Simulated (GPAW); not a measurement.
Runs of GPAW 26.7.0 on MgO2. Symmetry: Pa-3, No. 205, cubic system. The conventional cell has a = 4.829 Å, b = 4.829 Å, c = 4.829 Å, α = 90.00°, β = 90.00°, γ = 90.00°. Mg (site symmetry -3) has 6 O at 2.07 Å as nearest neighbours. O (site symmetry 3) is surrounded by 1 O at 1.50 Å. The cell is a database's computed one.

```csv
task,level,potentials or basis,cell,k mesh,cutoff (eV),smearing,maxiter,convergence,supercell,supercell k mesh,displacement,other keys,gap on the mesh (eV),pressure (GPa),V0 of scaled cells (Å³/atom),B0 (GPa),largest force (eV/Å)
phonons,vdW-DF,"GPAW PAW data sets (gpaw-data 1.2.1), pw",atoms relaxed,6 × 6 × 6,680,fermi-dirac 0.005 eV,100,density=1e-06 eigenstates=1e-09,1 × 1 × 1,6 × 6 × 6,0.03,"several, not listed",4.03,-,-,-,-
band structure,LDA,"JTH PAW 2.0, LDA, pw",as given,4 × 4 × 4,800,fermi-dirac 0.05 eV,150,-,-,-,-,-,3.76,-6.0,-,-,(b)
equation of state,AM05+D4,"PAW data sets generated in the run's folder for this functional, pw",as given,4 × 4 × 4,800,fermi-dirac 0.05 eV,150,-,-,-,-,-,-,-,9.41,(c),-
equation of state,PBEsol+D3,"PAW data sets generated in the run's folder for this functional, pw",as given,4 × 4 × 4,800,fermi-dirac 0.05 eV,150,-,-,-,-,-,-,-,9.36,152,-
equation of state,WC,"PAW data sets generated in the run's folder for this functional, pw",as given,4 × 4 × 4,800,fermi-dirac 0.05 eV,150,-,-,-,-,-,-,-,9.47,(a),-
band structure,BLYP,"PAW data sets generated in the run's folder for this functional, pw",as given,4 × 4 × 4,800,fermi-dirac 0.05 eV,150,-,-,-,-,-,4.09,8.6,-,-,0.40
```

Alike in all rows: no spin polarisation.

Estimate the missing entries.

(a) 147; (b) 0.62; (c) 150.

Caveats: the cell was scaled at fixed shape and fractional positions, which overstates the stiffness of a crystal with free parameters, most of all of layers and chains (some runs); the cutoff is short for stress and forces, so pressures can be off by a GPa or more (some runs); the LO-TO splitting is left out (some runs); the PAW data sets were made with another functional, which shifts forces and pressure a little (some runs); the program truncates these outside data sets (some runs).

A k mesh can miss the band edges.

Runs at the PBE level aren't shown here.

Wall-clock times: LDA band structure (12 atoms), 5.3 min; BLYP band structure (12 atoms), 5.5 min; PBEsol+D3 equation of state (12 atoms), 8.1 min; WC equation of state (12 atoms), 8.1 min; AM05+D4 equation of state (12 atoms), 9 min; vdW-DF phonon run, 38 min. They ran on one thread of AMD EPYC 7R13 (Zen 3) or Intel Xeon Platinum 8488C (Sapphire Rapids). The times give a sense of scale, and aren't a controlled comparison. The hosts were shared with other jobs, which can slow a run.
